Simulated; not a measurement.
Crystal: Ge.

```
CELL_PARAMETERS angstrom
1.48805 -2.59469 0.00000
1.48805 2.59469 0.00000
0.00000 0.00000 4.72760
ATOMIC_POSITIONS crystal
Ge 0.33345 0.66655 0.25000
Ge 0.66655 0.33345 0.75000
```

This isn't the form of Ge at room conditions, which is diamond.

A run of the program on this cell left the log below. Logs are shortened: lines on timing, memory, paths and dates and some standing lists are left out, and cuts for length are marked.

```text
Warning: RAYON_NUM_THREADS=2 ignored (pool sized by the plan → 2); use --threads N
Engine: dft, aarch64-unknown-linux-gnu
Pseudopotentials: kind: paw
Pseudopotential: Ge, paw, valence charge 14, recommended cutoff 420 eV (normal), Ge.paw
Functional definition: BLYP
  parameter beta = 0.0042
  parameter a = 0.04918
  parameter b = 0.132
  parameter c = 0.2533
  parameter d = 0.349
  exchange = b88_x(beta = beta)
  correlation = lyp_c(a = a, b = b, c = c, d = d)
Crystal: 2 atoms, lattice volume = 36.507 Å³
Basis set: ecut = 420 eV, 695 PW (Γ), exchange–correlation on 40×40×64 points (8 copies of the dense FFT grid, shifted against one another)
Bands: 18, of which v1, the nominal top of the filled ones, is band 14 counted from 1 (13 counted from 0)
Symmetry: 8 space group operations
Space group: Cmcm (ITA 63), of the structure as read, at distance tolerance 3.3e-5 Å
k-points: 124 of 600
Non-local potential: Ge, projectors of the file, l = 0: 2, l = 1: 2, l = 2: 3, l = 3: 1
PAW form: soft (Blöchl's): semilocal exchange-correlation on the pseudo side does not see the compensation charge
PAW frozen core: Ge, regenerated for the run's functional, and the local potential with it (the file was generated under x = pbe(κ = 0.804, μ = 0.2195149727645171), c = pbe(β = 0.06672455060314922))
PAW one-centre angular grid: Ge, 590 points (default); XC on 64 Gauss nodes
Initial density: superposition of atomic densities (neutral atoms: chi_scale 0, normalization atom), corrected by the library's trained network
Initial wavefunctions: pseudopotential atomic-orbital guess
Functional: x = b88, c = lyp
SCF iter   1: F=—  HF=-8609.235611 eV  |F-HF|=—  |Δ(HF+E_count)|=         —  Δρ=8.97e-3  dr2=2.26e-2  ethr=1.77e-3  ⟨swp⟩=5.0  Hψ=9142  notcnv=0
preconditioner: auto → none  [metal: Δε(μ)=0.019 eV  Ē_g=23.274 eV  σ=0.050 eV  W_gap=0.09  n_scr=8 (ndim 8)  ℏωp=32.5 eV  f_vac=0.000  D(μ)=1.03/eV (n_scr^D=2)  sad-step TF]
SCF iter   2: F=—  HF=-8609.231452 eV  |F-HF|=—  |Δ(HF+E_count)|=   4.16e-3  Δρ=5.76e-3  dr2=1.10e-2  ethr=8.07e-5  ⟨swp⟩=1.2  Hψ=3265  notcnv=0
SCF iter   3: F=—  HF=-8609.229270 eV  |F-HF|=—  |Δ(HF+E_count)|=   2.18e-3  Δρ=6.18e-4  dr2=8.36e-5  ethr=3.92e-5  ⟨swp⟩=2.0  Hψ=3168  notcnv=0
[... 168 lines left out ...]
SCF converged after 6 iterations
Free energy (F): -8609.458981 eV
Harris-Foulkes:  -8609.458981 eV  (|F-HF|=3.64e-12)
Internal energy: -8609.452091 eV  (E = F + TS)
E sigma→0 (E₀):  -8609.455536 eV
Entropy (-TS):   -0.006890 eV (-3.445 meV/atom)
Fermi energy:    9.715298 eV
--- Per-component energies (eV) ---
  E_band       = -264.421990
  E_kinetic    = 219.480387
  E_local      = -4465.692851  (includes V_loc(G=0)·N_el)
  E_nonlocal   = 819.714700
  E_hartree    = 1947.021877
  E_xc         = -147.927112
  E_vxc        = -124.014808  (∫ρ·V_xc dr)
  E_paw        = -4053.845737  (= ΣΔE_a)
  E_vpaw       = -607.953824  (= ΣTr[D̂ρ^β])
  E_aug_tail   = 0.000651  (compensation charges beyond the density's cutoff)
  E_ewald      = -2928.425341
  E_core_change = 0.221336  (= ΣΔE_core)
  E_smearing   = -0.006890  (= −TS)
  E_closure    = -0.000000  (closes the sum)
  Σ components = -8609.458981   (vs F -8609.458981, Δ=0.00e0)
--- Forces (eV/Å), atoms counted from 1 ---
  atom   1  Ge     0.00000000     0.00003686     0.00000000
  atom   2  Ge     0.00000000    -0.00003686     0.00000000
  max |Σ_I F_I| component: 0.00e0 eV/Å
--- Stress (GPa, compression-positive) ---
       -0.010033       0.000000       0.000000
        0.000000      -0.010118       0.000000
        0.000000       0.000000       0.008855
  P = ⅓ Tr σ = -0.0038 GPa (-0.038 kbar)
--- Band table (eV; the first three rows and the last of 124) ---
  k-point 0: bands = ["-15.1156", "-15.1044", "-15.0893", "-15.0889", "-15.0797", "-15.0772", "-15.0637", "-15.0545", "-15.0320", "-15.0111", "-2.4902", "1.5701", "4.9227", "15.2845", "16.0530", "16.9547", "17.2143", "18.4959"]
  k-point 1: bands = ["-15.1120", "-15.1028", "-15.0881", "-15.0841", "-15.0812", "-15.0780", "-15.0670", "-15.0530", "-15.0335", "-15.0163", "-2.3435", "0.9008", "5.8862", "15.4298", "15.5040", "16.1331", "17.1461", "18.1384"]
  k-point 2: bands = ["-15.1027", "-15.0984", "-15.0860", "-15.0854", "-15.0801", "-15.0761", "-15.0698", "-15.0489", "-15.0376", "-15.0307", "-1.9053", "-0.2102", "7.8726", "12.9087", "15.8551", "16.3535", "16.9467", "17.3511"]
  k-point 123: bands = ["-15.1119", "-15.1119", "-15.0744", "-15.0744", "-15.0575", "-15.0575", "-15.0410", "-15.0410", "-15.0212", "-15.0212", "2.3656", "2.3656", "6.1261", "6.1261", "12.9117", "12.9117", "13.6478", "13.6478"]
--- Relaxed structure (14 steps of the walk, 13 accepted, 2 SCFs on fresh bases) ---
  F+E_penalty+E_count = -8609.45898096 eV   max|allowed force component| = 3.686e-5 eV/Å   (the final SCF, on the basis selected at the relaxed cell)
  cell:  # Å, volume = 42.9193 Å³
    - [1.5345775574294658, -2.685248053927131, 0.0]
    - [1.5345775574294658, 2.685248053927131, 0.0]
    - [0.0, 0.0, 5.207739044687853]
  atoms:
    - { symbol: Ge, position: [0.25003327125449637, 0.7499667287455036, 0.24999999999999997] }
    - { symbol: Ge, position: [0.7499667287455036, 0.25003327125449637, 0.7499999999999999] }
```

**Question.** Write the input and the command behind it.

**Answer.** Relaxation of cell and atoms with BLYP, no spin polarisation. The files as run (others can give the same):

input.yaml
```yaml
crystal:
  lattice:
    - [1.488052925, -2.59468961, 0.0]
    - [1.488052925, 2.59468961, 0.0]
    - [0.0, 0.0, 4.72759579]
  atoms:
    - { symbol: Ge, position: [0.33344663, 0.66655337, 0.25] }
    - { symbol: Ge, position: [0.66655337, 0.33344663, 0.75] }
hamiltonian:
  xc: blyp
  pseudopotentials: { kind: paw }
kpoints:
  mp_grid: { grid: [10, 10, 6] }
scf:
  occupations: { method: fermi_dirac, width: 0.05 }
output:
  forces: true
  stress: true
  eigenvalues: true
  write_density: true
  write_potential: true
  elf: true
  volumetric_format: npy
relax:
  f_tol: 0.01
  max_steps: 40
  cell: { stress_tol: 0.05 }
```

Potentials or basis: built-in PAW.
The run is started by
```bash
$ dft run input.yaml --threads 2 --pin off --max-ram 5632MiB --backend cpu --events-out ev --progress --plain --runs-dir out
```

Caveat: the volume moved by over 15 %; the plane-wave basis is chosen anew once the cell has moved, so the energies of steps on either side of that aren't comparable; the PAW data sets come from PBE, with cores solved anew for the run's functional, which leaves a small shift of forces and pressure.

Cost: the BLYP cell relaxation behind this (2 atoms in its input) took 44 s on 2 threads of Arm Neoverse V1, with a peak memory of 0.38 GiB. The host was shared, and the program was a development build.
